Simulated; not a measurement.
A plane-wave DFT run (scalar-relativistic PAW potentials unless the input names others): input and command.

```yaml
crystal:
  lattice:
    - [1.5288583083, 0.8826867558, 4.7618527077]
    - [-1.5288583083, 0.8826867558, 4.7618527077]
    - [0.0, -1.7653735117, 4.7618527077]
  atoms:
    - { symbol: Ti, position: [0.2464956482, 0.2464956482, 0.2464956482] }
    - { symbol: Ti, position: [0.7535043518, 0.7535043518, 0.7535043518] }
    - { symbol: C, position: [0.5, 0.5, 0.5] }
basis:
  ecutwfc: 420
  ecutrho_ratio: 6
kpoints:
  mp_grid: { grid: [18, 18, 18] }
hamiltonian:
  xc: pbe
scf:
  occupations: { method: gaussian, width: 0.1 }
  mixing: { algorithm: msr1, beta: 0.3, ndim: 4 }
output:
  forces: true
  eigenvalues: true
  stress: true
```

```bash
dft run input.yaml --threads 1 --pin off --max-ram 2560MiB --backend cpu --events-out ev --progress --plain --runs-dir out
```

Abridged log:
```
Basis set: ecut = 420 eV, 747 PW (Γ), FFT grids on a1−a3, a2−a3, a3, exchange–correlation on 54×54×90 points (8 copies of the dense FFT grid, shifted against one another)
Bands: 18, of which v1, the nominal top of the filled ones, is band 14 counted from 1 (13 counted from 0)
Symmetry: 12 space group operations
k-points: 580 of 5832
SCF iter   1: F=—  HF=-5252.228528 eV  |F-HF|=—  |Δ(HF+E_count)|=         —  Δρ=7.43e-3  dr2=2.66e-2  ethr=1.77e-3  ⟨swp⟩=4.2  Hψ=43237  notcnv=0
SCF iter   2: F=—  HF=-5252.225119 eV  |F-HF|=—  |Δ(HF+E_count)|=   3.41e-3  Δρ=5.27e-3  dr2=1.47e-2  ethr=9.51e-5  ⟨swp⟩=1.0  Hψ=15080  notcnv=0
SCF iter   3: F=—  HF=-5252.221955 eV  |F-HF|=—  |Δ(HF+E_count)|=   3.16e-3  Δρ=1.10e-3  dr2=9.79e-4  ethr=5.23e-5  ⟨swp⟩=2.2  Hψ=13051  notcnv=0
SCF iter   4: F=—  HF=-5252.221782 eV  |F-HF|=—  |Δ(HF+E_count)|=   1.73e-4  Δρ=4.09e-4  dr2=8.26e-5  ethr=3.50e-6  ⟨swp⟩=2.0  Hψ=13203  notcnv=0
SCF iter   5: F=—  HF=-5252.221763 eV  |F-HF|=—  |Δ(HF+E_count)|=   1.89e-5  Δρ=1.03e-4  dr2=5.11e-6  ethr=2.95e-7  ⟨swp⟩=2.0  Hψ=13870  notcnv=0
SCF iter   6: F=—  HF=-5252.221762 eV  |F-HF|=—  |Δ(HF+E_count)|=   4.59e-7  Δρ=3.71e-5  dr2=4.86e-7  ethr=1.83e-8  ⟨swp⟩=2.0  Hψ=13455  notcnv=0
SCF iter   7: F=-5252.221762 eV  HF=-5252.221762 eV  |F-HF|=7.15e-9  |Δ(HF+E_count)|=   2.77e-8  Δρ=7.93e-6  dr2=2.50e-8  ethr=3.57e-10  ⟨swp⟩=4.5  Hψ=36081  notcnv=0
SCF 1 converged in 7 iterations: F = -5252.221762 eV  dr2 = 2.50e-8
SCF converged after 7 iterations
Free energy (F): -5252.221762 eV
Harris-Foulkes:  -5252.221762 eV  (|F-HF|=7.15e-9)
Internal energy: -5252.212487 eV  (E = F + TS)
E sigma→0 (E₀):  -5252.217124 eV
Entropy (-TS):   -0.009276 eV (-3.092 meV/atom)
Fermi energy:    13.716733 eV
--- Forces (eV/Å), atoms counted from 1 ---
  atom   1  Ti     0.00000000     0.00000000     0.00014837
  atom   2  Ti     0.00000000     0.00000000    -0.00014837
  atom   3  C      0.00000000     0.00000000     0.00000000
--- Stress (GPa, compression-positive) ---
        4.373731       0.000000       0.000000
        0.000000       4.373731       0.000000
        0.000000       0.000000       4.373502
  P = ⅓ Tr σ = 4.3737 GPa (43.737 kbar)
```

Apart from outputs, empty bands and the relaxation, which only the reference makes, the input differs from a reference run on usual settings in scf.mixing.algorithm: not typed → "msr1"; scf.mixing.beta: not typed → 0.3; scf.mixing.ndim: not typed → 4; basis.ecutrho_ratio: not typed → 6. The reference, at the same geometry, ended its own course with pressure 4.37 GPa, largest force 0.000 eV/Å, no gap on the mesh. This run converged in 7 SCF iterations with an energy at zero smearing within 0.01 meV/atom of the reference's, pressure 4.37 GPa, largest force 0.000 eV/Å, no gap on the mesh.

Time: 19 s on 1 thread of Intel(R) Xeon(R) Platinum 8259CL CPU @ 2.50GHz (Skylake/Cascade Lake) (shared host), peak memory 0.65 GiB.